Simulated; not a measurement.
BiSb: single point with HSE06 form with a typed share of exact exchange

BiSb:

```
Bi Sb
1.0
     2.22630    1.28535    3.97515
    -2.22630    1.28535    3.97515
     0.00000   -2.57070    3.97515
Bi Sb
1 1
Direct
  0.23197 0.23197 0.23197
  0.76803 0.76803 0.76803
```

The cell comes from a database or a generator and needn't be the stable form of this composition.

| Item | Value |
| --- | --- |
| Program | unnamed code |
| Task | single point |
| Functional | HSE06 form with a typed share of exact exchange |
| Potentials or basis | built-in PAW |
| Cutoff | 420 eV (not typed: the program's choice for these potentials) |
| k mesh | 4 × 4 × 4 |
| Occupations | fermi-dirac, width 0.05 eV |
| Spin | no spin polarisation |
| Screening (1/Å) | 0.4 |
| Share of exact exchange | 0.25 |

```yaml
Pressure: -0.6 GPa
Largest_force: 0.259 eV/Å
Band_gap_on_the_k_mesh: 0.46 eV, direct
```

Forces on the atoms (eV/Å):
```
Bi   0.000  0.000 -0.259
Sb   0.000  0.000  0.259
```

Stress tensor (GPa, compression positive):
```
-0.27  0.00  0.00
 0.00 -0.27  0.00
 0.00  0.00 -1.24
```

Levels at points of the mesh, in eV from the valence-band top:
```csv
k point,band 13,band 14,band 15,band 16,band 17,band 18
"(0.00, 0.00, 0.00)",-1.47,-1.06,-1.06,2.78,3.43,3.43
"(0.00, 0.00, -0.50)",-1.38,-1.28,0.00,0.46,0.93,1.52
"(0.00, -0.50, -0.50)",-4.69,-3.02,-2.84,2.60,5.53,6.22
"(-0.50, -0.50, -0.50)",-0.56,-0.56,-0.22,1.16,1.16,1.58
```

Run time: 15 s on 2 threads of Intel(R) Xeon(R) 6975P-C (Granite Rapids), with other jobs on the host, peak memory 1.1 GiB.

Caveat: the k mesh is coarse (spacing up to 0.43 Å⁻¹), so the values aren't converged, least of all with exact exchange; spin-orbit coupling is left out, which as a rule narrows the gap of such compounds by several tenths of an eV; the PAW data sets come from PBE, with cores solved anew for the run's functional, which leaves a small shift of forces and pressure; the thresholds are loose for stress. A k mesh can miss the band edges.
